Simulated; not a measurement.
## Relativity in ZrS

```yaml
crystal:
  lattice:
    - [0.00000, 2.62351, 2.62351]
    - [2.62351, 0.00000, 2.62351]
    - [2.62351, 2.62351, 0.00000]
  atoms:
    - { symbol: Zr, position: [0.00000, 0.00000, 0.00000] }
    - { symbol: S, position: [0.50000, 0.50000, 0.50000] }
```

Atom numbers follow the list: Zr1, S2.

Structure from Materials Project entry mp-1925 (possibly hypothetical), not relaxed further.

One fixed cell is solved with PBE by full-potential LAPW under different relativistic treatments. Pressure is positive in compression.

Settings: a Γ-centred 11×11×11 k mesh, Fermi–Dirac smearing of 0.05 eV, basis error target 0.5 meV/atom, no spin polarisation.

```csv
setting,P (GPa)
scalar-relativistic,-1.29
non-relativistic,?
with spin–orbit coupling,-1.28
"scalar-relativistic, inner shells corrected to Dirac",-1.28
```

Q: Give the missing entry: row "non-relativistic", column "P (GPa)".

A: -0.33.

Run times: 4 timed runs behind this (inputs of 2 atoms) needed 14 s to 2.6 min of wall time each, on one thread of Arm Neoverse V1 (where recorded). Some hosts were shared with other jobs. The program was a development build.
